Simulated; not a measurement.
**Be12Co — electrostatic potentials at the Be nuclei**

Cell: a Materials Project structure (computed, not necessarily an observed phase), atoms as given.

Space group I4/mmm (No. 139); a = 7.1574, c = 4.0820 Å.

| site | Wyckoff | site symmetry | x | y | z |
| --- | --- | --- | --- | --- | --- |
| Be1 | 8f | ..2/m | 0.2500 | 0.2500 | 0.7500 |
| Be5 | 8i | m2m. | 0.0000 | 0.3455 | 0.0000 |
| Be9 | 8j | m2m. | 0.5000 | 0.2872 | 0.0000 |
| Co | 2a | 4/mmm | 0.0000 | 0.0000 | 0.0000 |

One atom of each set is listed; the run and its k-mesh use a cell of 13 atoms with edges of 5.46, 5.46, 5.46 Å.

Method: Kohn–Sham DFT, PBE, plane waves and PAW (field gradients read without the response of the frozen cores, which leaves them typically 4 to 6 % off), scalar-relativistic, collinear spin, 420 eV cutoff, Γ-centred 9×9×9 k-points, Fermi–Dirac smearing 0.05 eV. Start moments as typed (μB): 2 on each Co, none on the rest.

The potential at a nucleus is that of all electrons and the other nuclei. A higher potential binds the core electrons more strongly, so differences between sites of one element are the initial-state part of core-level shifts.

(1) Rank the Be sites by the potential at the nucleus, lowest first, and give each against the lowest.
A. Be9: 10 Be at 2.08–2.33 Å, 2 Co at 2.55 Å
B. Be1: 10 Be at 2.04–2.17 Å
C. Be5: 13 Be at 2.17–2.57 Å, 1 Co at 2.47 Å

## Answers

(1) B (0.00 V), A (0.50 V), C (1.08 V).

The start moments die out, and the run ends without spin.

The run behind this (13 atoms in its input) needed 63 s (wall time) on one thread of Intel Xeon Platinum 8259CL (Skylake/Cascade Lake). Launch command: `dft run input.yaml --threads 1 --pin off --max-ram 2560MiB --backend cpu --events-out ev --progress --plain --runs-dir out`. The host was shared with other jobs. The program was a development build.
